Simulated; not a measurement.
Space group P6_3/mmc (No. 194). a = 4.020 Å, b = 4.020 Å, c = 5.709 Å, α = 90.00°, β = 90.00°, γ = 120.00°
```tsv
atom	site	symmetry	x	y	z
Te	2c	-6m2	0.3333	0.6667	0.2500
Rh	2a	-3m.	0.0000	0.0000	0.0000
```

Equation of state of this TeRh structure (not necessarily the ground state), with shape and atoms relaxed at each volume where symmetry leaves them free. It has no gap at any of these volumes. The calculation used DFT r2SCAN, scalar-relativistic, plane waves, PAW.

Plane waves to 500 eV, a k mesh through Γ of 12×12×8 on the computed 4-atom cell and Gaussian smearing (0.10 eV); no spin polarisation.

| V (Å³/atom) | E − E(largest V) (meV/atom) | P (GPa) |
| --- | --- | --- |
| 17.581 | 86.41 | 23.72 |
| 18.181 | 12.61 | 16.07 |
| 18.780 | -35.10 | 9.70 |
| 19.379 | -61.09 | 4.41 |
| 19.979 | -68.99 | 0.00 |
| 20.578 | -61.83 | -3.67 |
| 21.177 | -42.14 | -6.72 |
| 21.976 | 0.00 | -9.99 |

Task: Fit a third-order Birch–Murnaghan equation to E(V).

Result: V0 = 19.98 Å³/atom, B0 = 134 GPa, B0' = 5.1.

Spin-orbit coupling is left out, which matters for the bands of heavy elements.

Wall-clock times with 4 atoms in the input, where recorded: r2SCAN fixed-volume relaxation (7 runs), 81 s to 1.9 min each; r2SCAN cell relaxation, 3.9 min. They ran on one thread of Arm Neoverse V1. The times give a sense of scale, and aren't a controlled comparison. The hosts were shared, so the times are rough. The program was a development build.
